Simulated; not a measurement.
# Axial (c/a) deformation path in HgTe

Level of theory: DFT r2SCAN, scalar-relativistic, plane waves, PAW. The runs took a 500 eV cutoff, a Γ-centred 6×6×4 mesh and Gaussian smearing (0.05 eV). Spin–orbit coupling is left out, which matters for the heavy elements here. No spin polarisation. Energies are free energies at this smearing, counted from the undisturbed cell; pressure is positive in compression.

Reference structure (relaxed at this level; this form isn't the usual structure):

```
CELL_PARAMETERS angstrom
4.67550 0.00000 0.00000
-2.33775 4.04910 0.00000
0.00000 0.00000 10.38234
ATOMIC_POSITIONS crystal
Hg 0.69077 0.69077 0.00000
Hg 0.30923 0.00000 0.66667
Hg 0.00000 0.30923 0.33333
Te 0.51131 0.51131 0.50000
Te 0.48869 0.00000 0.16667
Te 0.00000 0.48869 0.83333
```

At fixed volume and fractional coordinates, lengths along (0.000, 0.000, 1.000) are scaled against those across it; ρ is that ratio over its starting value.

```
    ρ  ΔE (meV/atom) pressure (GPa) gap on the mesh (eV)
0.850           31.2             0.7                  0.96
0.920            9.2             0.4                  1.03
0.960            2.4             0.2                  1.01
1.000            0.0             0.0                  0.96
1.100           14.7            -0.7                  0.61
1.200              ?            -1.3                     ?
```

(1) Give the withheld values.

Results:

(1) ΔE (meV/atom) at ρ = 1.200: 59.7; gap on the mesh (eV) at ρ = 1.200: 0.18.

Cost: 6 runs of about 7.5 core-minutes in all, on Intel Xeon Processor @ 2.50GHz (Skylake/Cascade Lake) (shared hosts).